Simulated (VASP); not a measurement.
Wanted: an ASE script for a VASP 6.6.1 run.

```yaml
Task: relaxation of cell and atoms
Functional: AM05
Potentials_or_basis: VASP PAW PBE potentials, release 64 (Dy_3, S), 4f in core
Cutoff: 600 eV
k_mesh: 6 × 6 × 6
Occupations: gaussian, width 0.1 eV
Spin: non-collinear spin, ferromagnetic start, spin-orbit coupling
Starting_moments: "[[5.0, 0.0, 0.0], [0.0, 0.0, 0.0]] μB"
Optimiser: vasp
Further_INCAR_settings: ALGO = Normal; EDIFF = 1.00e-07; IBRION = 2; EDIFFG = -2.00e-02; NSW = 40; ISIF = 3
```

The structure of DyS lies in DyS.cif:

```cif
data_DyS
_cell_length_a 5.57574371
_cell_length_b 5.57574371
_cell_length_c 5.57574371
_cell_angle_alpha 90.00000000
_cell_angle_beta 90.00000000
_cell_angle_gamma 90.00000000
_space_group_name_H-M_alt 'Fm-3m'
_space_group_name_Hall '-F 4 2 3'
_space_group_IT_number 225
loop_
_space_group_symop_operation_xyz
'x,y,z'
'-x,-y,-z'
'-y,x,z'
'y,-x,-z'
'-x,-y,z'
'x,y,-z'
'y,-x,z'
'-y,x,-z'
'x,-y,-z'
'-x,y,z'
'-y,-x,-z'
'y,x,z'
'-x,y,-z'
'x,-y,z'
'y,x,-z'
'-y,-x,z'
'z,x,y'
'-z,-x,-y'
'z,-y,x'
'-z,y,-x'
'z,-x,-y'
'-z,x,y'
'z,y,-x'
'-z,-y,x'
'-z,x,-y'
'z,-x,y'
'-z,-y,-x'
'z,y,x'
'-z,-x,y'
'z,x,-y'
'-z,y,x'
'z,-y,-x'
'y,z,x'
'-y,-z,-x'
'x,z,-y'
'-x,-z,y'
'-y,z,-x'
'y,-z,x'
'-x,z,y'
'x,-z,-y'
'-y,-z,x'
'y,z,-x'
'-x,-z,-y'
'x,z,y'
'y,-z,-x'
'-y,z,x'
'x,-z,y'
'-x,z,-y'
'x,y+1/2,z+1/2'
'-x,-y+1/2,-z+1/2'
'-y,x+1/2,z+1/2'
'y,-x+1/2,-z+1/2'
'-x,-y+1/2,z+1/2'
'x,y+1/2,-z+1/2'
'y,-x+1/2,z+1/2'
'-y,x+1/2,-z+1/2'
'x,-y+1/2,-z+1/2'
'-x,y+1/2,z+1/2'
'-y,-x+1/2,-z+1/2'
'y,x+1/2,z+1/2'
'-x,y+1/2,-z+1/2'
'x,-y+1/2,z+1/2'
'y,x+1/2,-z+1/2'
'-y,-x+1/2,z+1/2'
'z,x+1/2,y+1/2'
'-z,-x+1/2,-y+1/2'
'z,-y+1/2,x+1/2'
'-z,y+1/2,-x+1/2'
'z,-x+1/2,-y+1/2'
'-z,x+1/2,y+1/2'
'z,y+1/2,-x+1/2'
'-z,-y+1/2,x+1/2'
'-z,x+1/2,-y+1/2'
'z,-x+1/2,y+1/2'
'-z,-y+1/2,-x+1/2'
'z,y+1/2,x+1/2'
'-z,-x+1/2,y+1/2'
'z,x+1/2,-y+1/2'
'-z,y+1/2,x+1/2'
'z,-y+1/2,-x+1/2'
'y,z+1/2,x+1/2'
'-y,-z+1/2,-x+1/2'
'x,z+1/2,-y+1/2'
'-x,-z+1/2,y+1/2'
'-y,z+1/2,-x+1/2'
'y,-z+1/2,x+1/2'
'-x,z+1/2,y+1/2'
'x,-z+1/2,-y+1/2'
'-y,-z+1/2,x+1/2'
'y,z+1/2,-x+1/2'
'-x,-z+1/2,-y+1/2'
'x,z+1/2,y+1/2'
'y,-z+1/2,-x+1/2'
'-y,z+1/2,x+1/2'
'x,-z+1/2,y+1/2'
'-x,z+1/2,-y+1/2'
'x+1/2,y,z+1/2'
'-x+1/2,-y,-z+1/2'
'-y+1/2,x,z+1/2'
'y+1/2,-x,-z+1/2'
'-x+1/2,-y,z+1/2'
'x+1/2,y,-z+1/2'
'y+1/2,-x,z+1/2'
'-y+1/2,x,-z+1/2'
'x+1/2,-y,-z+1/2'
'-x+1/2,y,z+1/2'
'-y+1/2,-x,-z+1/2'
'y+1/2,x,z+1/2'
'-x+1/2,y,-z+1/2'
'x+1/2,-y,z+1/2'
'y+1/2,x,-z+1/2'
'-y+1/2,-x,z+1/2'
'z+1/2,x,y+1/2'
'-z+1/2,-x,-y+1/2'
'z+1/2,-y,x+1/2'
'-z+1/2,y,-x+1/2'
'z+1/2,-x,-y+1/2'
'-z+1/2,x,y+1/2'
'z+1/2,y,-x+1/2'
'-z+1/2,-y,x+1/2'
'-z+1/2,x,-y+1/2'
'z+1/2,-x,y+1/2'
'-z+1/2,-y,-x+1/2'
'z+1/2,y,x+1/2'
'-z+1/2,-x,y+1/2'
'z+1/2,x,-y+1/2'
'-z+1/2,y,x+1/2'
'z+1/2,-y,-x+1/2'
'y+1/2,z,x+1/2'
'-y+1/2,-z,-x+1/2'
'x+1/2,z,-y+1/2'
'-x+1/2,-z,y+1/2'
'-y+1/2,z,-x+1/2'
'y+1/2,-z,x+1/2'
'-x+1/2,z,y+1/2'
'x+1/2,-z,-y+1/2'
'-y+1/2,-z,x+1/2'
'y+1/2,z,-x+1/2'
'-x+1/2,-z,-y+1/2'
'x+1/2,z,y+1/2'
'y+1/2,-z,-x+1/2'
'-y+1/2,z,x+1/2'
'x+1/2,-z,y+1/2'
'-x+1/2,z,-y+1/2'
'x+1/2,y+1/2,z'
'-x+1/2,-y+1/2,-z'
'-y+1/2,x+1/2,z'
'y+1/2,-x+1/2,-z'
'-x+1/2,-y+1/2,z'
'x+1/2,y+1/2,-z'
'y+1/2,-x+1/2,z'
'-y+1/2,x+1/2,-z'
'x+1/2,-y+1/2,-z'
'-x+1/2,y+1/2,z'
'-y+1/2,-x+1/2,-z'
'y+1/2,x+1/2,z'
'-x+1/2,y+1/2,-z'
'x+1/2,-y+1/2,z'
'y+1/2,x+1/2,-z'
'-y+1/2,-x+1/2,z'
'z+1/2,x+1/2,y'
'-z+1/2,-x+1/2,-y'
'z+1/2,-y+1/2,x'
'-z+1/2,y+1/2,-x'
'z+1/2,-x+1/2,-y'
'-z+1/2,x+1/2,y'
'z+1/2,y+1/2,-x'
'-z+1/2,-y+1/2,x'
'-z+1/2,x+1/2,-y'
'z+1/2,-x+1/2,y'
'-z+1/2,-y+1/2,-x'
'z+1/2,y+1/2,x'
'-z+1/2,-x+1/2,y'
'z+1/2,x+1/2,-y'
'-z+1/2,y+1/2,x'
'z+1/2,-y+1/2,-x'
'y+1/2,z+1/2,x'
'-y+1/2,-z+1/2,-x'
'x+1/2,z+1/2,-y'
'-x+1/2,-z+1/2,y'
'-y+1/2,z+1/2,-x'
'y+1/2,-z+1/2,x'
'-x+1/2,z+1/2,y'
'x+1/2,-z+1/2,-y'
'-y+1/2,-z+1/2,x'
'y+1/2,z+1/2,-x'
'-x+1/2,-z+1/2,-y'
'x+1/2,z+1/2,y'
'y+1/2,-z+1/2,-x'
'-y+1/2,z+1/2,x'
'x+1/2,-z+1/2,y'
'-x+1/2,z+1/2,-y'
loop_
_atom_site_label
_atom_site_type_symbol
_atom_site_symmetry_multiplicity
_atom_site_Wyckoff_symbol
_atom_site_fract_x
_atom_site_fract_y
_atom_site_fract_z
_atom_site_occupancy
Dy1 Dy 4 a 0.0000000000 0.0000000000 0.0000000000 1
S1 S 4 b 0.5000000000 0.0000000000 0.0000000000 1
```

The cell comes from a database or a generator and needn't be the stable form of this composition.

The cell isn't the ideal one: volume scaled by 1.04.

One way to write it, as run:

run.py

```python
from ase.calculators.vasp import Vasp
from ase.io import read

atoms = read('DyS.cif', primitive_cell=True, subtrans_included=False)
atoms.set_initial_magnetic_moments([[5.0, 0.0, 0.0], [0.0, 0.0, 0.0]])
calc = Vasp(
    directory='calc',
    xc='am05',
    pp='PBE',
    setups='recommended',
    prec='Accurate',
    encut=600,
    ediff=1e-07,
    ismear=0,
    sigma=0.1,
    lreal=False,
    lasph=True,
    nelm=100,
    algo='Normal',
    isif=3,
    lwave=False,
    lcharg=False,
    lorbit=11,
    lsorbit=True,
    gga_compat=False,
    lorbmom=True,
    lmaxmix=6,
    ibrion=2,
    nsw=40,
    ediffg=-0.02,
    kpts=[6, 6, 6],
    gamma=True,
)
atoms.calc = calc

print('energy (eV):', atoms.get_potential_energy())
print('free energy (eV):', atoms.get_potential_energy(force_consistent=True))
print('forces (eV/A):')
print(atoms.get_forces())
print('stress (eV/A^3, Voigt):', atoms.get_stress())
print('Fermi level (eV):', calc.get_fermi_level())
print('cell (A, degrees):', atoms.cell.cellpar())
print('volume (A^3):', atoms.get_volume())
print('scaled positions:')
print(atoms.get_scaled_positions())
```

Potentials or basis: VASP PAW PBE potentials, release 64 (Dy_3, S), 4f in core.

Run with:

```sh
$ python run.py
```

Results of the run:

```yaml
Relaxed_volume: 20.18 Å³/atom
Relaxed_cell: a = 3.850 Å, b = 3.850 Å, c = 3.850 Å, α = 60.00°, β = 60.00°, γ = 60.00°
Space_group_after_relaxing_to_0.05_Å: Fm-3m (No. 225)
Energy_gained_by_relaxing: 32.8 meV/atom
Ionic_steps: 3
Pressure_after_relaxing: -0.1 GPa
Net_moment: 0.00 μB per cell
Valence_electrons_inside_the_program's_atomic_spheres: Dy 8.30; S 3.76
```

Caveat: the magnetic or orbital state may not be the lowest; the PAW data sets were made with another functional, which shifts forces and pressure a little.

Wall time 5.5 min on 1 thread of AMD EPYC 7R13 Processor (Zen 3) (shared host), peak memory 0.33 GiB.
